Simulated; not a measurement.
# C: equation of state, part 2 of 2

How stiff is C, and at what volume does the pressure vanish? The cell is scaled evenly, atoms carried along, and solved with LAPW, PAW and all-electron datasets made for the crystal.

DFT r²SCAN; a Materials Project cell. «Crystal datasets» are all-electron PAW datasets made for this crystal.

### Step 10. Volume × 1.06, PAW

The input, input.yaml:

```yaml
crystal:
  lattice:
    - [0.0, 1.8152906853, 1.8152906853]
    - [1.8152906853, 0.0, 1.8152906853]
    - [1.8152906853, 1.8152906853, 0.0]
  atoms:
    - { symbol: C, position: [0.0, 0.0, 0.0] }
    - { symbol: C, position: [0.25, 0.25, 0.25] }
kpoints:
  mp_grid: { grid: [14, 14, 14] }
scf:
  occupations: { method: fermi_dirac, width: 0.03 }
hamiltonian:
  xc: r2scan
  pseudopotentials: { kind: paw }
output:
  forces: true
  stress: true
  eigenvalues: true
  efg: { contact_densities: true }
```

Command:

```
$ dft run input.yaml --threads 1 --pin off --max-ram 2048MiB --backend cpu --events-out ev --progress --plain --runs-dir out
```

The program printed (excerpt; [...] marks lines left out):

```text
[...]
Pseudopotentials: kind: paw
Pseudopotential: C, paw, valence charge 4, recommended cutoff 500 eV (meta_gga)
Functional definition: r2SCAN
[...]
Crystal: 2 atoms, lattice volume = 11.964 Å³
Basis set: ecut = 500 eV, 307 PW (Γ), exchange–correlation on 80×80×80 points (64 copies of the dense FFT grid, shifted against one another)
Bands: 8, of which v1, the nominal top of the filled ones, is band 4 counted from 1 (3 counted from 0)
Symmetry: 48 space group operations
Space group: Fd-3m (ITA 227), of the structure as read, at distance tolerance 2.3e-5 Å
k-points: 104 of 2744
[...]
SCF iter   1: F=—  HF=-503.008379 eV  |F-HF|=—  |Δ(HF+E_count)|=         —  Δρ=9.05e-3  dr2=2.66e-3  dr2_τ=3.26e-1  ethr=1.77e-3  ⟨swp⟩=5.4  Hψ=5634  notcnv=0
[...]
E sigma→0 (E₀):  -503.058714 eV
Fermi energy:    14.448425 eV
[...]
--- Forces (eV/Å), atoms counted from 1 ---
  atom   1  C      0.00000000    -0.00000000    -0.00000000
  atom   2  C      0.00000000    -0.00000000    -0.00000000
[...]
--- Stress (GPa, compression-positive) ---
      -23.727266      -0.000000       0.000000
        0.000000     -23.727266       0.000000
        0.000000       0.000000     -23.727266
  P = ⅓ Tr σ = -23.7273 GPa (-237.273 kbar)
--- PAW observables at the nuclei: V_zz in 10²¹ V/m², potentials from the cell's mean, atoms counted from 1 ---
  atom   1  C  V_zz =    +0.000000   η = 0.0000   by run symmetry: forbidden
            electrostatic potential = -417.732536 V   contact ρ = 864.197465 e/Å³
  atom   2  C  V_zz =    -0.000000   η = 0.0000   by run symmetry: forbidden
            electrostatic potential = -417.732536 V   contact ρ = 864.197465 e/Å³
--- Band table (eV; the first three rows and the last of 104) ---
  k-point 0: bands = ["-9.6058", "12.3464", "12.3464", "12.3464", "18.0757", "18.0757", "18.0757", "24.8730"]
[...]
```

Run time: 1.8 s. Hardware: 1 thread, shared host.

Read from it: pressure -23.73 GPa; gap on the k mesh 4.23 eV.

### Step 11. Volume × 1.06, crystal datasets

input.yaml, as its differences from that of step 10:

```diff
@@ -14,3 +14,3 @@
   xc: r2scan
-  pseudopotentials: { kind: paw }
+  pseudopotentials: { kind: all_electron, datasets: crystal }
 output:
```

Command:

```
$ dft run input.yaml --threads 1 --pin off --max-ram 2048MiB --backend cpu --events-out ev --progress --plain --runs-dir out
```

The program printed (excerpt; [...] marks lines left out):

```text
[...]
[... 1 set-up line as earlier in the session ...]
Pseudopotential: C, paw, valence charge 4, recommended cutoff 520 eV (normal), Koelling and Harmon's equation, gaussian nucleus
[... 1 set-up line as earlier in the session ...]
[...]
Crystal: 2 atoms, lattice volume = 11.964 Å³
Basis set: ecut = 520 eV, 331 PW (Γ), exchange–correlation on 81×81×81 points (27 copies of the dense FFT grid, shifted against one another)
Bands: 8, of which v1, the nominal top of the filled ones, is band 4 counted from 1 (3 counted from 0)
[... 2 set-up lines as earlier in the session ...]
k-points: 104 of 2744
[...]
SCF iter   1: F=—  HF=-2074.969428 eV  |F-HF|=—  |Δ(HF+E_count)|=         —  Δρ=1.27e-1  dr2=1.33e0  dr2_τ=3.80e-1  ethr=1.60e-2  ⟨swp⟩=2.0  Hψ=5000  notcnv=0
[...]
  The terms above E_closure are by the made datasets' own strengths, without shells solved beside the bands.
--- Forces (eV/Å), atoms counted from 1 ---
  atom   1  C      0.00000000    -0.00000000    -0.00000000
  atom   2  C      0.00000000    -0.00000000     0.00000000
[...]
--- Stress (GPa, compression-positive) ---
      -23.898225       0.000000       0.000000
        0.000000     -23.898225       0.000000
        0.000000      -0.000000     -23.898225
  P = ⅓ Tr σ = -23.8982 GPa (-238.982 kbar)
--- PAW observables at the nuclei: V_zz in 10²¹ V/m², potentials from the cell's mean, atoms counted from 1 ---
  atom   1  C  V_zz =    -0.000000   η = 0.0000   by run symmetry: forbidden
            electrostatic potential = -418.108922 V   contact ρ = 864.230842 e/Å³
  atom   2  C  V_zz =    -0.000000   η = 0.0000   by run symmetry: forbidden
            electrostatic potential = -418.108922 V   contact ρ = 864.230842 e/Å³
--- Band table (eV; the first three rows and the last of 104) ---
  k-point 0: bands = ["-9.3092", "12.6434", "12.6434", "12.6434", "18.3686", "18.3686"]
[...]
```

It took 8.9 s on 1 thread, shared host.

In short: pressure -23.90 GPa; gap on the k mesh 4.22 eV.

### Step 12. All volumes together

The rows at scale 1 come from earlier runs of the unscaled cell with the same settings.

| method | volume (Å³/atom) | F above the lowest (meV/atom) | pressure (GPa) | gap on the k mesh (eV) |
| --- | --- | --- | --- | --- |
| LAPW | 5.308 | 30.1 | 30.50 | 4.50 |
| LAPW | 5.474 | 7.1 | 14.12 | 4.43 |
| LAPW | 5.643 | 0.0 | -0.37 | 4.36 |
| LAPW | 5.813 | 7.2 | -12.96 | 4.29 |
| LAPW | 5.982 | 26.8 | -23.90 | 4.22 |
| PAW | 5.308 | 30.5 | 30.70 | 4.51 |
| PAW | 5.474 | 7.3 | 14.32 | 4.43 |
| PAW | 5.643 | 0.0 | -0.17 | 4.36 |
| PAW | 5.813 | 7.0 | -12.77 | 4.29 |
| PAW | 5.982 | 26.4 | -23.73 | 4.23 |
| crystal datasets | 5.308 | – | 30.50 | 4.50 |
| crystal datasets | 5.643 | – | -0.37 | 4.36 |
| crystal datasets | 5.982 | – | -23.90 | 4.22 |

### Step 13. What came out

This closing draws on all 2 parts.

| quantity | value |
| --- | --- |
| equilibrium volume (LAPW) | 5.639 Å³/atom |
| bulk modulus (LAPW) | 451 GPa |
| its pressure derivative (LAPW) | 3.7 |
| equilibrium volume (PAW) | 5.641 Å³/atom |
| bulk modulus (PAW) | 451 GPa |
| its pressure derivative (PAW) | 3.7 |

In words: A third-order Birch-Murnaghan fit to the LAPW pressures puts zero pressure at 5.64 Å³/atom, less than 0.1 % from the given cell, with a bulk modulus of 451 GPa. A measured bulk modulus of C is 442 GPa (quoted in “Equation of state of cubic boron nitride at high pressures and temperatures”, 2007, arxiv:cond-mat/0702656); the calculated 451 GPa misses it by +2.0 %. 3 values of this kind are on record (442 to 444.8 GPa); this one was drawn at random among those near their median, those with a stated uncertainty first. The calculation is for a static lattice at 0 K; heat and zero-point motion mostly soften a crystal. PAW's volume lies +0.04 % and its modulus -0.1 % from LAPW's. The gap goes from 4.50 eV at the smallest volume to 4.22 eV at the largest. No thermal or zero-point expansion is included.

The gaps are Kohn-Sham values of a semilocal functional, not quasiparticle or optical gaps. Such gaps usually fall short of the measured ones.
